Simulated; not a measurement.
Input and command of a plane-wave DFT calculation:

```yaml
crystal:
  lattice:
    - [3.3969052556, 0.0, 0.0]
    - [-1.6984526278, 2.9418062457, 0.0]
    - [0.0, 0.0, 4.6891422316]
  atoms:
    - { symbol: Al, position: [0.0, 0.0, 0.99926377] }
    - { symbol: Ga, position: [0.6666666667, 0.3333333333, 0.49717421] }
    - { symbol: "N", position: [0.6666666667, 0.3333333333, 0.11180364] }
    - { symbol: "N", position: [0.0, 0.0, 0.62815839] }
basis:
  ecutwfc: 500
kpoints:
  mp_grid: { grid: [12, 12, 6] }
hamiltonian:
  xc: r2scan
scf:
  occupations: { method: gaussian, width: 0.05 }
output:
  forces: true
  stress: true
  eigenvalues: true
```

```bash
dft run input.yaml --threads 1 --pin off --max-ram 2560MiB --backend cpu --events-out ev --progress --plain --runs-dir out
```

Processor: Intel(R) Xeon(R) Processor @ 2.70GHz, 1 thread, on a host shared with other jobs.

Problem. How long does it run, and how much memory does it take?

Solution. About 14 s on 1 thread of Intel(R) Xeon(R) Processor @ 2.70GHz (shared host), peak memory 0.52 GiB. It solves 17 bands at 100 k points (the mesh reduced by symmetry) with about 1205 plane waves, in 8 SCF iterations.
